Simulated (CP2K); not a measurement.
CaNi2:

```
Ni Ca
1.0
     5.03837    0.00000    0.00000
     2.51918    4.36336    0.00000
     2.51918    1.45445    4.11381
Ni Ca
4 2
Direct
  0.12500 0.12500 0.62500
  0.12500 0.62500 0.12500
  0.62500 0.12500 0.12500
  0.12500 0.12500 0.12500
  0.75000 0.75000 0.75000
  0.50000 0.50000 0.50000
```

The cell is a database's computed one.

Base run:

```yaml
Program: CP2K 2026.2
Functional: PBE
Potentials_or_basis: GTH_POTENTIALS Ni GTH-PBE-q18; POTENTIAL_UZH Ca GTH-PBE-q10; DZVP-MOLOPT-SR-GTH, DZVP-MOLOPT-PBE-GTH basis
Density_cutoff: 8163 eV
k_mesh: 5 × 5 × 5
Occupations: fermi-dirac, width 0.05 eV
Spin: collinear spin, ferromagnetic start
Starting_moments: "[1.0, 1.0, 1.0, 1.0, 0.0, 0.0] μB"
Fixed_moment: 0 μB
```

Its results: pressure 3.7 GPa.

The run is repeated on the same cell with these changes: fixed moment from 0 μB to 4 μB. What comes out?

Pressure 7.5 GPa; site moments Ni +0.88; Ca +0.24 μB.

Caveats: the basis of atomic orbitals isn't converged, which shifts pressures, moduli and gaps; the moment is held away from its start (some runs).

Time and hardware: of two timed runs behind this (PBE single point; inputs of 6 atoms), the shorter took 3.7 min of wall time and the longer 9.5 min, on one thread of Arm Neoverse V2. Launch command: `OMP_NUM_THREADS=1 cp2k.psmp -i cani2_scf.inp -o cani2_scf.out`. The hosts were shared, so the times are rough.
